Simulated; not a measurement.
**SrCrO3: pressure against volume**

SrCrO3, Pm-3m, a = 3.875 Å. The structure is a Materials Project entry; whether it is the stable form wasn't checked. The program: PBE+U, PAW, 420 eV, Γ-centred 10×10×10 mesh on 5 atoms, Gaussian smearing 0.10 eV; U_eff Cr 3.70 eV; collinear spin, largest moment 2.0 μB. Symmetry fixes shape and atoms, so the cell is only scaled; pressure is positive in compression.

```tsv
V (Å³/atom)	P (GPa)
10.936	10.69
11.634	0.00
11.983	-4.09
12.332	-7.40
12.797	?
```

**Question.** Take V0 = 11.634 Å³/atom, fit the third-order Birch–Murnaghan form to the other rows, and predict the missing pressure.

**Answer.** With the Eulerian strain f = ½[(V0/V)^(2/3) − 1] and y = P/[3f(1 + 2f)^(5/2)], the form is the line y = B0 + 1.5 B0 (B0′ − 4) f. Rows (f, y): 0.02106, 152.6; -0.00976, 146.7; -0.01905, 142.7. Means f = -0.002583, y = 147.33; Σ(Δf)² = 0.0008817, ΣΔfΔy = 0.2054; the slope is their ratio. y = 147.9 + 232.9 f GPa, so B0 = 147.9 GPa and B0′ = 4 + 2 × (232.9)/(3 × 147.9) = 5.05. At V = 12.797, f = -0.03077, y = 140.73 and P = -11.08 GPa. The run gave -10.85 GPa, so the fit is 0.23 GPa too low, 1.1 % of the span of the series, against an rms of 0.03 GPa on the fitted rows. The row lies outside the fitted range. The records add: the largest moment runs from 1.84 to 2.17 μB along the series.

The largest moment runs from 1.84 to 2.17 μB along the series, so B0 and B0′ hold the change of the moment too.

The state reached may not be the lowest one. The cell holds one magnetic atom, so it can only be ferromagnetic; an antiferromagnetic order may lie lower.

Symmetry holds off the tilts and polar distortions that many cubic perovskites undergo.

Cost: 5 runs of about 20 core-minutes in all, on Arm Neoverse V2 (shared hosts).